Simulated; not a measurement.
CaC2N2O2: Electrostatic potentials at the O nuclei

Cell: a computed structure from the Materials Project (it need not be an observed phase), taken as it stands.

Space group R3c:H (No. 161); a = 11.5857, c = 12.1886 Å, γ = 120.00°.

| site | Wyckoff | site symmetry | x | y | z |
| --- | --- | --- | --- | --- | --- |
| Ca | 18b | 1 | 0.6456 | 0.6402 | 0.3915 |
| C7 | 18b | 1 | 0.0864 | 0.9558 | 0.5093 |
| C13 | 18b | 1 | 0.0171 | 0.8945 | 0.7500 |
| N19 | 18b | 1 | 0.1352 | 0.0890 | 0.5078 |
| N25 | 18b | 1 | 0.1267 | 0.0180 | 0.7512 |
| O31 | 18b | 1 | 0.1668 | 0.9081 | 0.5153 |
| O37 | 18b | 1 | 0.0385 | 0.7945 | 0.7439 |

One atom of each set is listed; the run and its k-mesh use a cell of 42 atoms with edges of 7.83, 7.83, 7.83 Å.

The numbers come from a DFT calculation (PBE, plane waves and PAW, scalar-relativistic, 420 eV cutoff, Γ-centred 3×3×3 k-points, Fermi–Dirac smearing 0.02 eV).

The potential at a nucleus is that of all electrons and the other nuclei. A higher potential binds the core electrons more strongly, so differences between sites of one element are the initial-state part of core-level shifts.

Question: Rank the O sites by the potential at the nucleus, lowest first, and give each against the lowest.
A. O31: 1 C at 1.30 Å; also 3 Ca at 2.45–2.94 Å
B. O37: 1 C at 1.30 Å; also 3 Ca at 2.40–2.80 Å

Answer: A (0.00 V), B (0.22 V).

The largest force is 0.4 eV/Å, so the atoms aren't at the calculated equilibrium and relaxing them would move these values.

Timing: the run behind this (42 atoms in its input) took 1.9 min on one thread of Arm Neoverse V1. Launch command: `dft run input.yaml --threads 1 --pin off --max-ram 2560MiB --backend cpu --events-out ev --progress --plain --runs-dir out`. The host was shared, and the program was a development build.
